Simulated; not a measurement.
Space group Fm-3m (No. 225). a = 5.751 Å, b = 5.751 Å, c = 5.751 Å, α = 90.00°, β = 90.00°, γ = 90.00°
| atom | site | symmetry | x | y | z |
| --- | --- | --- | --- | --- | --- |
| Bi | 4a | m-3m | 0.0000 | 0.0000 | 0.0000 |
| F | 4b | m-3m | 0.5000 | 0.0000 | 0.0000 |
| F | 8c | -43m | 0.2500 | 0.7500 | 0.7500 |

Equation of state of this BiF3 structure (not necessarily the ground state), with shape and atoms relaxed at each volume where symmetry leaves them free. Theory: DFT PBE+D3(BJ), scalar-relativistic, plane waves, PAW.

Cutoff 420 eV; k points 8×8×8 on the computed 4-atom cell (Γ-centred); Gaussian smearing, width 0.02 eV; no spin polarisation.

| V (Å³/atom) | E − E(largest V) (meV/atom) | P (GPa) | gap on mesh (eV) |
| --- | --- | --- | --- |
| 10.460 | 49.18 | 22.92 | 4.84 |
| 10.817 | 6.46 | 15.64 | 4.66 |
| 11.173 | -21.22 | 9.50 | 4.49 |
| 11.530 | -36.51 | 4.34 | 4.31 |
| 11.886 | -41.21 | -0.02 | 4.14 |
| 12.243 | -37.00 | -3.69 | 3.97 |
| 12.600 | -25.23 | -6.78 | 3.81 |
| 13.075 | 0.00 | -10.13 | 3.61 |

Question: Fit a third-order Birch–Murnaghan equation to E(V).

Answer: V0 = 11.89 Å³/atom, B0 = 133 GPa, B0' = 4.7.

Spin-orbit coupling is left out, which matters for the bands of heavy elements.

Wall times with 4 atoms in the input, where recorded: PBE+D3(BJ) single point (7 runs), 1.4 to 1.6 s each; PBE+D3(BJ) cell relaxation, 11 s. They ran on one thread of Arm Neoverse V2. This isn't a like-for-like benchmark. The hosts were shared, and the program was a development build.
